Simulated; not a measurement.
Starting structure of a cell relaxation (symmetry kept):

```cif
data_structure
_symmetry_space_group_name_H-M 'P4/nmm:1'
_symmetry_Int_Tables_number 129
_cell_length_a 3.8965
_cell_length_b 3.8965
_cell_length_c 10.7933
_cell_angle_alpha 90.000
_cell_angle_beta 90.000
_cell_angle_gamma 90.000
_cell_volume 163.87
loop_
_atom_site_label
_atom_site_type_symbol
_atom_site_symmetry_multiplicity
_atom_site_Wyckoff_symbol
_atom_site_fract_x
_atom_site_fract_y
_atom_site_fract_z
_atom_site_occupancy
K1 K 2 c 0.50000 0.00000 0.69725 1
Mn1 Mn 2 a 0.50000 0.50000 0.00000 1
As1 As 2 c 0.50000 0.00000 0.13166 1
```

The calculation used DFT PBE+D3(BJ), scalar-relativistic, plane waves, PAW.

Cutoff 420 eV; k points 8×8×6 on the computed 6-atom cell (Γ-centred); Gaussian smearing, width 0.10 eV; collinear spin from starting moments 0 0 2.23 2.23 0 0 μB.

**Question.** What does it relax to?

**Answer.** The volume goes down by 1.99 Å³/atom to 25.32 Å³/atom, and the energy falls by 7.6 meV/atom. The cell ends with a moment of 3.96 μB (only this magnetic start was tried). Final structure:
```xyz
6
Lattice="3.8364 0.0000 0.0000 0.0000 3.8364 0.0000 0.0000 0.0000 10.3223" Properties=species:S:1:pos:R:3 pbc="T T T"
K     1.9182    0.0000    7.0886
K     0.0000    1.9182    3.2337
Mn    1.9182    1.9182    0.0000
Mn    0.0000    0.0000    0.0000
As    1.9182    0.0000    1.4339
As    0.0000    1.9182    8.8884
```

The state reached may not be the lowest one. The program reads another magnetic order as possibly lower. Only parallel moments were tried here.

Cost: 1 run of about 7.7 core-minutes, on Arm Neoverse V2 (shared hosts).